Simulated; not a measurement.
Wanted: the native input for a run.

| Quantity | Value |
| --- | --- |
| Task | band structure |
| Functional | r2SCAN |
| Potentials or basis | all-electron LAPW, scalar-relativistic |
| Cutoff | 274 eV (chosen from the basis error) |
| Basis error allowed | 0.002 eV/atom |
| k mesh | 9 × 7 × 6 |
| Occupations | fermi-dirac, width 0.05 eV |
| Spin | collinear spin, ferromagnetic start |
| Starting moments | [1.0, 1.0, 1.0, 1.0] μB |

The system is TiNi.

```
Ni Ti
1.0
     2.88370    0.00000    0.00000
     0.00000    4.10620    0.00000
    -0.64457    0.00000    4.62268
Ni Ti
2 2
Direct
  0.03870 0.75000 0.17480
  0.96130 0.25000 0.82520
  0.58870 0.25000 0.28160
  0.41130 0.75000 0.71840
```

These files were run (other wordings do the same):

input.yaml

```yaml
crystal:
  lattice:
    - [2.8837, 0.0, 0.0]
    - [0.0, 4.1062, 0.0]
    - [-0.6445746915, 0.0, 4.6226773873]
  atoms:
    - { symbol: Ni, position: [0.0387, 0.75, 0.1748], spin: 1.0 }
    - { symbol: Ni, position: [0.9613, 0.25, 0.8252], spin: 1.0 }
    - { symbol: Ti, position: [0.5887, 0.25, 0.2816], spin: 1.0 }
    - { symbol: Ti, position: [0.4113, 0.75, 0.7184], spin: 1.0 }
kpoints:
  mp_grid: { grid: [9, 7, 6] }
  band_path:
    path:
      - [0.0, 0.0, 0.0]
      - [0.0, 0.0, 0.5]
      - [-0.466229734, 0.0, 0.6042132978]
      - [-0.5, 0.0, 0.5]
      - [-0.5, 0.5, 0.5]
      - [-0.533770266, 0.5, 0.3957867022]
      - [-0.5, 0.5, 0.0]
      - [-0.5, 0.0, 0.0]
    npoints: 10
scf:
  occupations: { method: fermi_dirac, width: 0.05 }
hamiltonian:
  xc: r2scan
  pseudopotentials: { kind: all_electron, lapw: { basis_error: 0.002 } }
magnetization:
  spin_polarized: true
output:
  forces: true
  stress: true
  eigenvalues: true
```

Potentials or basis: all-electron LAPW, scalar-relativistic.

Command:

```sh
$ dft run input.yaml --threads 4 --pin off --max-ram 12288MiB --backend cpu --events-out ev --progress --plain --runs-dir out
```

Results of the run:

* Pressure: -3.2 GPa
* Largest force: 0.159 eV/Å
* Band gap along the path: none (metal or under the smearing width)
* Net moment: 0.00 μB per cell
* Absolute moment: 0.00 μB per cell

Caveat: the starting moments weren't kept.

It took 75 s on 4 threads of Arm Neoverse V2, with other jobs on the host, peak memory 1.3 GiB.
